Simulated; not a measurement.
Crystal: ZrO2.

```
Zr O
1.0
     5.14870    0.00000    0.00000
     0.00000    5.20230    0.00000
    -0.84776    0.00000    5.25516
Zr O
4 8
Direct
  0.27620 0.46030 0.70900
  0.72380 0.96030 0.79100
  0.72380 0.53970 0.29100
  0.27620 0.03970 0.20900
  0.06940 0.16850 0.84630
  0.93060 0.66850 0.65370
  0.93060 0.83150 0.15370
  0.06940 0.33150 0.34630
  0.44900 0.74410 0.97920
  0.55100 0.24410 0.52080
  0.55100 0.25590 0.02080
  0.44900 0.75590 0.47920
```

| Quantity | Value |
| --- | --- |
| Program | unnamed code |
| Task | relaxation of cell and atoms |
| Functional | RPBE |
| Potentials or basis | built-in PAW |
| Cutoff | 420 eV (not typed: the program's choice for these potentials) |
| k mesh | 5 × 5 × 5 |
| Occupations | fermi-dirac, width 0.05 eV |
| Spin | no spin polarisation |

At the start: volume 11.73 Å³/atom.

Task: How do energy, volume and symmetry change on relaxing?

Result: It ends after 12 steps and the volume is 12.29 Å³/atom (+4.8 %); space group P2_1/c (No. 14, to 0.05 Å).

Step by step:
```
step  energy change (eV)  largest force (eV/Å)  volume (Å³)
   1              0.0000                0.1520       140.76
   2             -0.1366                0.1282       147.79
   3             -0.1498                0.1032       146.74
   4             -0.1510                0.1678       147.01
   5             -0.1566                0.0398       146.95
   6             -0.1583                0.0427       147.17
   7             -0.1588                0.0164       147.13
   8             -0.1589                0.0053       147.14
   9             -0.1885                0.0035       147.14
  10             -0.1877                0.0068       147.50
  11             -0.1878                0.0016       147.46
  12             -0.1890                0.0016       147.46
```

Final structure:
```yaml
crystal:
  lattice:
    - [5.22827, 0.00000, -0.02782]
    - [0.00000, 5.27002, 0.00000]
    - [-0.88926, 0.00000, 5.35674]
  atoms:
    - { symbol: Zr, position: [0.27478, 0.45485, 0.71092] }
    - { symbol: Zr, position: [0.72522, 0.95485, 0.78908] }
    - { symbol: Zr, position: [0.72522, 0.54515, 0.28908] }
    - { symbol: Zr, position: [0.27478, 0.04515, 0.21092] }
    - { symbol: O, position: [0.06265, 0.17801, 0.85416] }
    - { symbol: O, position: [0.93735, 0.67801, 0.64584] }
    - { symbol: O, position: [0.93735, 0.82199, 0.14584] }
    - { symbol: O, position: [0.06265, 0.32199, 0.35416] }
    - { symbol: O, position: [0.45301, 0.74345, 0.97153] }
    - { symbol: O, position: [0.54699, 0.24345, 0.52847] }
    - { symbol: O, position: [0.54699, 0.25655, 0.02847] }
    - { symbol: O, position: [0.45301, 0.75655, 0.47153] }
```

Caveat: the plane-wave basis is chosen anew once the cell has moved, so the energies of steps on either side of that aren't comparable; the pressure holds a Pulay correction of +0.6 GPa for the finite cutoff; the PAW data sets come from PBE, with cores solved anew for the run's functional, which leaves a small shift of forces and pressure.

Cost: the RPBE cell relaxation behind this (12 atoms in its input) took 77 s on 4 threads of Intel Xeon at 2.7 GHz, with a peak memory of 0.72 GiB. Launch command: `dft run input.yaml --threads 4 --pin off --max-ram 11264MiB --backend cpu --events-out ev --progress --plain --runs-dir out`. The host was shared, and the program was a development build.
